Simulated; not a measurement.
## Cs₂PdF₆: reading a single point

```
F Pd Cs
1.0
     0.00000    4.54309    4.54309
     4.54309    0.00000    4.54309
     4.54309    4.54309    0.00000
F Pd Cs
6 1 2
Cartesian
  1.9081 4.5431 4.5431
  4.5431 1.9081 4.5431
  7.1781 4.5431 4.5431
  4.5431 7.1781 4.5431
  4.5431 4.5431 1.9081
  4.5431 4.5431 7.1781
  0.0000 0.0000 0.0000
  2.2715 2.2715 2.2715
  6.8146 6.8146 6.8146
```

The numbers come from plane-wave PAW DFT: r2SCAN, no spin polarisation, 500 eV, 5×5×5 Γ-centred k points, cold occupations (width 0.0115 eV). Nothing was relaxed.

Question: Which orbitals make up the band edges?

Answer: Within 0.7 eV of the edges, the states project mainly on F p (52 %) and Pd d (44 %) below the gap and on Pd d (50 %) and F p (46 %) above it.

Question: Is there a gap, and of what kind?

Answer: The gap is 2.93 eV, indirect (the least direct gap found is 2.99 eV).

Question: Which element gives electrons and which takes them?

Answer: Bader charges in e: Cs +0.94, Pd +1.87, F -0.63. In the mean Pd gives up most and F takes most.

Question: What does the stress say?

Answer: The pressure is 0.4 GPa (compression positive), so with the atoms held at these fractions the cell is close to zero pressure.

Question: What do density and ELF say about some of the short contacts?

Answer: F–Pd at 1.91 Å: least valence density 0.89 e/Å³ and ELF 0.21 there. Cs–F at 3.23 Å: least valence density 0.06 e/Å³ and ELF 0.02 there, a closed-shell (ionic or weak) contact. Both are smooth PAW fields, read partly inside the augmentation spheres.

Question: What is the formation energy?

Answer: -2.36 eV an atom against the elements' usual phases (free molecules for gases, crystals otherwise, with no correction for O₂ or N₂), so it is bound against them; other compounds may still compete. Relaxing would lower it.

Question: Which atom feels the largest force, and which way?

Answer: The largest is on F1 (and as large on other atoms): 0.27 eV/Å, components (0.27, 0.00, 0.00). It makes 180° with the line to a nearest neighbour, Pd7 at 1.91 Å, pointing away from it.

Origin: a database entry at a rescaled volume.

It took 97 s on 1 thread of Arm Neoverse V1 (shared host), peak memory 0.97 GiB, starting from a saved density. The time holds forces, stress, Bader, DOS, bands, ELF.
